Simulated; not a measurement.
The cell comes from COD entry 1511189, which wasn't checked; take it as a given geometry.

Sc3InB: DFT, PBE, all-electron LAPW, scalar-relativistic.

```xyz
5
Lattice="4.5600 0.0000 0.0000 0.0000 4.5600 0.0000 0.0000 0.0000 4.5600" Properties=species:S:1:pos:R:3 pbc="T T T"
Sc    0.0000    2.2800    2.2800
Sc    2.2800    0.0000    2.2800
Sc    2.2800    2.2800    0.0000
In    0.0000    0.0000    0.0000
B     2.2800    2.2800    2.2800
```

The runs use a Γ-centred 6×6×6 k mesh, Fermi–Dirac smearing of 0.03 eV, basis error target 1 meV/atom, no spin polarisation.

Output, results part:

```
SCF 1 converged in 10 iterations: F = -223110.668795 eV  dr2 = 6.94e-8
NSCF: frozen V_eff on 57 k-points
SCF converged after 10 iterations
Free energy (F): -223110.668795 eV
Harris-Foulkes:  -223110.668795 eV  (|F-HF|=2.03e-8)
Internal energy: -223110.654173 eV  (E = F + TS)
E sigma→0 (E₀):  -223110.661484 eV
Entropy (-TS):   -0.014622 eV (-2.924 meV/atom)
Fermi energy:    11.494069 eV
--- Per-component energies (eV) ---
  E_band       = -1278.964371
  E_kinetic    = 231604.824942
  E_xc         = -7658.702531
  E_electrostatic = -447056.776584  (all electrons and nuclei)
  E_smearing   = -0.014622  (= −TS)
  E_closure    = 0.000000  (closes the sum)
  E_atoms      = -223085.894605  (free atoms, spherical and without spin; not in F)
  Σ components = -223110.668795   (vs F -223110.668795, Δ=0.00e0)
  Basis errors (estimates in eV, not in F): energy 3.4e-4 per atom: plane waves 3.0e-4 (1.7e-4 summed), levels above the bands 1.3e-47, relativity 2.4e-8, radial functions 3.8e-5, core shells 1.6e-6; eigenvalues (radial functions only) 1.0e-5; not estimated: angular momenta, meshes, grids; target (lapw.basis_error) 1.0e-3; muffin-tin radii B 0.951 Å, Sc 1.329 Å, In 1.418 Å
--- Forces (eV/Å), atoms counted from 1 ---
  atom   1  Sc     0.00000000     0.00000000     0.00000000
  atom   2  Sc    -0.00000000     0.00000000     0.00000000
  atom   3  Sc    -0.00000000    -0.00000000     0.00000000
  atom   4  In    -0.00000000     0.00000000     0.00000000
  atom   5  B      0.00000000    -0.00000000    -0.00000000
  max |Σ_I F_I| component: 2.63e-30 eV/Å
--- Stress (GPa, compression-positive) ---
        7.699859       0.000000       0.000000
        0.000000       7.699859       0.000000
        0.000000       0.000000       7.699859
  P = ⅓ Tr σ = 7.6999 GPa (76.999 kbar)
--- Band table (eV; the first three rows and the last of 20) ---
  k-point 0: bands = ["-159.6230", "-102.7674", "-61.2350", "-61.2350", "-61.2350", "-37.2112", "-37.1374", "-37.1374", "-16.0012", "-16.0012", "-16.0012", "-15.8553", "-15.8553", "-15.8553", "-15.6267", "-15.6267", "-15.6267", "-1.8270", "-1.8270", "-1.8190", "-1.8190", "-1.8190", "3.9794", "6.3183", "11.4779", "11.4779", "11.4779", "11.5358", "11.5358", "11.8843", "11.8843", "11.8843", "14.5283", "14.5283", "14.5283", "15.1030"]
  k-point 1: bands = ["-159.6230", "-102.7674", "-61.2350", "-61.2350", "-61.2350", "-37.2068", "-37.1418", "-37.1374", "-15.9897", "-15.9897", "-15.9853", "-15.8592", "-15.8592", "-15.8568", "-15.6466", "-15.6347", "-15.6347", "-1.8246", "-1.8193", "-1.8186", "-1.8173", "-1.8173", "4.1859", "6.3857", "10.4070", "11.4031", "11.4031", "11.7329", "11.7488", "11.7488", "11.9514", "11.9929", "13.7668", "14.3955", "14.4068", "14.4068"]
  k-point 2: bands = ["-159.6230", "-102.7674", "-61.2350", "-61.2350", "-61.2350", "-37.1955", "-37.1531", "-37.1373", "-15.9614", "-15.9614", "-15.9460", "-15.8715", "-15.8715", "-15.8600", "-15.6937", "-15.6516", "-15.6516", "-1.8198", "-1.8177", "-1.8138", "-1.8138", "-1.8039", "4.7470", "6.3708", "9.5120", "11.2468", "11.2883", "11.2883", "11.4864", "11.4864", "12.1078", "12.2408", "13.4643", "14.1124", "14.4145", "14.4145"]
  k-point 19: bands = ["-159.6230", "-102.7674", "-61.2350", "-61.2350", "-61.2350", "-37.1617", "-37.1617", "-37.1617", "-16.0414", "-16.0197", "-16.0197", "-16.0197", "-15.7547", "-15.7547", "-15.7547", "-15.5579", "-15.5579", "-1.8313", "-1.8313", "-1.8313", "-1.7822", "-1.7822", "6.9801", "7.2439", "8.9089", "8.9089", "8.9089", "10.8360", "10.8360", "10.8360", "13.5066", "13.5066", "13.5066", "13.5706", "13.5706", "13.5706"]
--- Löwdin populations: 5 sites ---
  site symbol       q [e]
     0     Sc     20.2152
     1     Sc     20.2152
     2     Sc     20.2152
     3     In     50.1299
     4      B      6.0993
  spilling = 0.001070 (of n_electrons = 117.000000)
```

populations.tsv:

```
# site	symbol	l	j	q
# orbitals = lowdin
# n_electrons = 117.000000
# spilling = 0.001070
# projection_atom_Sc: 1s2 2s2 2p6 3s2 3p6 3d1 4s2
# projection_atom_In: 1s2 2s2 2p6 3s2 3p6 3d10 4s2 4p6 4d10 5s2 5p1
# projection_atom_B: 1s2 2s2 2p1
0	Sc	0_1S	-	1.999964
0	Sc	0_2S	-	1.997843
0	Sc	0_3S	-	1.942631
0	Sc	0_4S	-	0.488110
0	Sc	1_2P	-	5.999967
0	Sc	1_3P	-	5.983753
0	Sc	2_3D	-	1.802914
1	Sc	0_1S	-	1.999964
1	Sc	0_2S	-	1.997843
1	Sc	0_3S	-	1.942631
1	Sc	0_4S	-	0.488110
1	Sc	1_2P	-	5.999967
1	Sc	1_3P	-	5.983753
1	Sc	2_3D	-	1.802914
2	Sc	0_1S	-	1.999964
2	Sc	0_2S	-	1.997843
2	Sc	0_3S	-	1.942631
2	Sc	0_4S	-	0.488110
2	Sc	1_2P	-	5.999967
2	Sc	1_3P	-	5.983753
2	Sc	2_3D	-	1.802914
3	In	0_1S	-	1.999999
3	In	0_2S	-	1.999943
3	In	0_3S	-	1.999123
3	In	0_4S	-	1.987451
3	In	0_5S	-	1.287217
3	In	1_2P	-	6.000000
3	In	1_3P	-	5.999949
3	In	1_4P	-	5.993721
3	In	1_5P	-	2.890492
3	In	2_3D	-	9.999998
3	In	2_4D	-	9.972042
4	B	0_1S	-	1.990870
4	B	0_2S	-	1.190918
4	B	1_2P	-	2.917523
```

Spin polarisation is left out, and whether a magnetic state lies lower isn't shown here.

The run behind this (5 atoms in its input) took 16 s of wall time on 2 threads (processor not recorded). The program was a development build.
